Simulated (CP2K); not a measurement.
The system is NiH.

```xyz
2
Lattice="2.6003 0.0000 0.0000 1.3001 2.2519 0.0000 1.3001 0.7506 2.1231" Properties=species:S:1:pos:R:3 pbc="T T T"
Ni    0.0000    0.0000    0.0000
H     2.6003    1.5013    1.0616
```

The cell comes from a database or a generator and needn't be the stable form of this composition.

- Program: CP2K 2026.2
- Task: single point
- Functional: PBE
- Potentials or basis: GTH_POTENTIALS Ni GTH-PBE-q18; POTENTIAL_UZH H GTH-PBE-q1; TZVP-MOLOPT-SR-GTH, TZVP-MOLOPT-PBE-GTH basis
- Density cutoff: 8163 eV
- k mesh: 12 × 12 × 12
- Occupations: fermi-dirac, width 0.05 eV
- Spin: collinear spin, ferromagnetic start
- Starting moments: [1.0, 0.0] μB

On this cell: pressure 8.6 GPa; largest force zero by symmetry; net moment 0.00 μB per cell.

The same run follows on a disturbed copy (atoms moved at random, drawn with an rms of 0.05 Å):

```
CELL_PARAMETERS angstrom
2.60027 0.00000 0.00000
1.30014 2.25190 0.00000
1.30014 0.75063 2.12311
ATOMIC_POSITIONS crystal
Ni 0.99075 0.02953 0.98220
H 0.50537 0.50208 0.48731
```

**Question.** What changes?

**Answer.** The energy moves by +1.5 meV/atom; pressure 8.9 GPa; largest force 0.099 eV/Å; net moment 0.00 μB per cell.

Forces in eV/Å, atoms in the order of the input:
```
Ni   0.020 -0.097  0.000
H   -0.013  0.081 -0.015
```

Stress tensor (GPa, compression positive):
```
 8.81 -0.06  0.04
-0.06  8.87  0.07
 0.04  0.07  8.88
```

The forces don't sum to zero, so they hold noise of the program's grid.

Caveats: the basis of atomic orbitals isn't converged, which shifts pressures, moduli and gaps.

Timing: of two timed runs behind this (PBE single point; inputs of 2 atoms), the shorter needed 2.5 min of wall time and the longer 4.6 min, on 2 threads of Arm Neoverse V2. Launch command: `OMP_NUM_THREADS=2 cp2k.psmp -i nih_scf.inp -o nih_scf.out`. The hosts were shared, so the times are rough.
